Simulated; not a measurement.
Runs of the program on HfC. Symmetry: Fm-3m, No. 225, cubic system. The conventional cell has a = 4.650 Å, b = 4.650 Å, c = 4.650 Å, α = 90.00°, β = 90.00°, γ = 90.00°. Around Hf (site symmetry m-3m) lie 6 C at 2.33 Å. C (site symmetry m-3m) has 6 Hf at 2.33 Å as nearest neighbours.

```tsv
task	level	potentials or basis	spin	U	fixed moment (μB)	cell	cutoff (eV)	smearing	start of the occupations	double counting	hubbard projectors	basis error allowed	gap on the mesh (eV)	pressure (GPa)	moment (μB)
relaxation of cell and atoms	LDA	all-electron LAPW, non-relativistic	collinear, random start	-	-	relaxed from: volume scaled by 0.88	-	gaussian 0.025 eV	-	-	-	0.001 eV/atom	-	0.0	0.00
single point	RPBE+D3(BJ)+ATM+U	all-electron LAPW, inner shells corrected to Dirac's equation	collinear, random start	Hf d U = 6.2 eV	-	as given	302	cold 0.025 eV	low_spin	fll	atomic	0.001 eV/atom	0.35	-31.5	0.00
single point	Slater exchange only	all-electron LAPW, scalar-relativistic	collinear, ferromagnetic start	-	1.0	atoms moved at random, drawn with an rms of 0.15 Å	335	fermi-dirac 0.1 eV	-	-	-	0.001 eV/atom	-	4.7	-
electron localisation function	PBE	all-electron PAW datasets made for the crystal	off	-	-	volume scaled by 1.04	400	fermi-dirac 0.15 eV	-	-	-	-	(a)	-8.2	-
```

Alike in all rows: k mesh 10 × 10 × 10.

Problem. Fill in the values left out.

Solution. (a) none.

Caveats: the starting moments weren't kept (some runs); relativity is left out, which matters for the heavier elements (some runs); the pressure on the cell as given is tens of GPa (some runs); U is the effective U less J, on atomic orbitals that reach past the spheres (some runs); spin-orbit coupling is left out, which moves the levels of the heavy elements (some runs); the U is typed as a test and isn't derived for this compound (some runs); the total moment is fixed, so each spin has its own Fermi level (some runs).

A k mesh can miss the band edges, and the runs leave out spin-orbit coupling on Hf.

The runs don't all hold the same shells in valence.

Run times: 4 timed runs behind this (inputs of 2 atoms) took 11 s to 9.9 min of wall time each, on one thread of AMD EPYC 7R43 (Zen 3) or Arm Neoverse V1. Among them: LDA cell relaxation, 2.2 min. Launch command: `dft run input.yaml --threads 1 --pin off --max-ram 2560MiB --backend cpu --events-out ev --progress --plain --runs-dir out`. The hosts were shared with other jobs. The program was a development build.
